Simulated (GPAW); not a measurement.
Runs of GPAW 26.7.0 on Sr3SnO. The structure is cubic, space group Pm-3m (No. 221). Conventional cell: a = 5.120 Å, b = 5.120 Å, c = 5.120 Å, α = 90.00°, β = 90.00°, γ = 90.00°. Sn (site symmetry m-3m) has 12 Sr at 3.62 Å as nearest neighbours. Sr (site symmetry 4/mmm) has 2 O at 2.56 Å as nearest neighbours. O (site symmetry m-3m) is surrounded by 6 Sr at 2.56 Å. 

```tsv
task	level	potentials or basis	spin	cutoff (eV)	band path	band points	spin axis theta (degrees)	spin axis phi (degrees)	soc after scf	grid spacing	gap on the mesh (eV)	V0 of scaled cells (Å³/atom)	B0 (GPa)
band structure	vdW-DF	GPAW PAW data sets (gpaw-data 1.2.1), pw	SOC, no magnetisation	800	GXMGRX,MR	60	90	45	second variation	-	0.28	-	-
band structure	GLLB-SC	the program's PAW data sets (release 1.2.1) made for this functional, pw	off	800	GXMGRX,MR	60	-	-	-	-	0.34	-	-
equation of state	WC	PAW data sets generated in the run's folder for this functional, pw	off	800	-	-	-	-	-	-	-	26.54	49
equation of state	PBEsol+D4	PAW data sets generated in the run's folder for this functional, pw	off	800	-	-	-	-	-	-	-	26.15	51
equation of state	BP86	PAW data sets generated in the run's folder for this functional, pw	off	800	-	-	-	-	-	-	-	27.69	45
equation of state	PBE	GPAW PAW data sets (gpaw-data 1.2.1), fd	off	-	-	-	-	-	-	0.16 Å	-	(a)	(b)
```

Alike in all rows: cell as given; k mesh 4 × 4 × 4; smearing fermi-dirac 0.05 eV.

**Question.** Estimate the missing entries.

**Answer.** (a) 27.89; (b) 44.

Caveats: spin-orbit coupling was added after a scalar SCF, so levels and gaps hold it while energy, forces, pressure and moments don't (some runs); this program's spin-orbit splittings come out too wide for heavy elements (some runs); the PAW data sets were made with another functional, which shifts forces and pressure a little (some runs); the mesh misses the band edges, which the band path finds closer together (some runs); the GLLB-SC gap is the Kohn-Sham gap of the path plus the derivative discontinuity (some runs); a model potential gives levels but no total energy (some runs); spin-orbit coupling is left out, which moves the levels of the heavy elements (some runs).

A k mesh can miss the band edges, and rows without SOC leave out spin-orbit coupling on Sn, Sr.

Wall time of the runs with 5 atoms in the input: GLLB-SC band structure, 4.8 min; vdW-DF band structure, 5.5 min; BP86 equation of state, 5.7 min; WC equation of state, 5.9 min; PBEsol+D4 equation of state, 5.9 min; PBE equation of state, 18 min. They ran on one thread of Arm Neoverse V2. Each time covers all that its run computed. The hosts were shared, so the times are rough.
